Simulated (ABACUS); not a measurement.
Write the native input for ABACUS 3.10.1 that does the following.

```
Task                                          : single point
Functional                                    : PBE
Potentials or basis                           : PseudoDojo NC SR 0.4.1 PBE standard
Cutoff                                        : 1102 eV
Density cutoff                                : 4408 eV
Basis                                         : plane waves
k mesh                                        : 8 × 8 × 8
Occupations                                   : fermi-dirac, width 0.05 eV
Spin                                          : no spin polarisation
Radial cutoff of the potentials (pseudo_rcut) : 10 bohr
SCF threshold on the density                  : 1e-08
Max SCF steps                                 : 100
Eigensolver                                   : dav
Mixing                                        : broyden
Mixing share                                  : 0.7
Symmetry key                                  : 1
Bands                                         : 17
```

The system is YSb.

```
Sb Y
1.0
     0.00000    3.09500    3.09500
     3.09500    0.00000    3.09500
     3.09500    3.09500    0.00000
Sb Y
1 1
Cartesian
  -0.0120 -0.0317 -0.0139
  3.1094 3.1254 3.1052
```

The cell isn't the ideal one: atoms moved at random, drawn with an rms of 0.05 Å.

The input as run:

INPUT

```
INPUT_PARAMETERS
suffix              YSb
calculation         scf
basis_type          pw
pseudo_dir          ./
symmetry            1
dft_functional      pbe
ecutwfc             81
pseudo_rcut         10
nspin               1
nbands              17
ks_solver           dav
smearing_method     fd
smearing_sigma      0.00367493
scf_thr             1e-08
scf_nmax            100
mixing_type         broyden
mixing_beta         0.7
cal_force           1
cal_stress          1
kpar                4
```

STRU

```
ATOMIC_SPECIES
Sb 121.7600 Sb.upf
Y 88.9058 Y.upf

LATTICE_CONSTANT
1.8897261246

LATTICE_VECTORS
0.0000000000 3.0950000000 3.0950000000
3.0950000000 0.0000000000 3.0950000000
3.0950000000 3.0950000000 0.0000000000

ATOMIC_POSITIONS
Direct

Sb
0.0
1
-0.0054430000 0.0009410000 -0.0048110000 1 1 1

Y
0.0
1
0.5042300000 0.4990730000 0.5055820000 1 1 1
```

KPT

```
K_POINTS
0
Gamma
8 8 8 0 0 0
```

Potentials or basis: PseudoDojo NC SR 0.4.1 PBE standard, plane waves.

Launch:

```console
$ OMP_NUM_THREADS=1 mpirun -np 4 abacus > log
```

Results of the run:

The pressure is 0.6 GPa and the largest force is 0.354 eV/Å. The band gap on the k mesh is none (metal or under the smearing width).

Run time: 59 s on 4 MPI ranks on Intel(R) Xeon(R) 6975P-C (Granite Rapids), on a shared host, peak memory 0.8 GiB a rank.
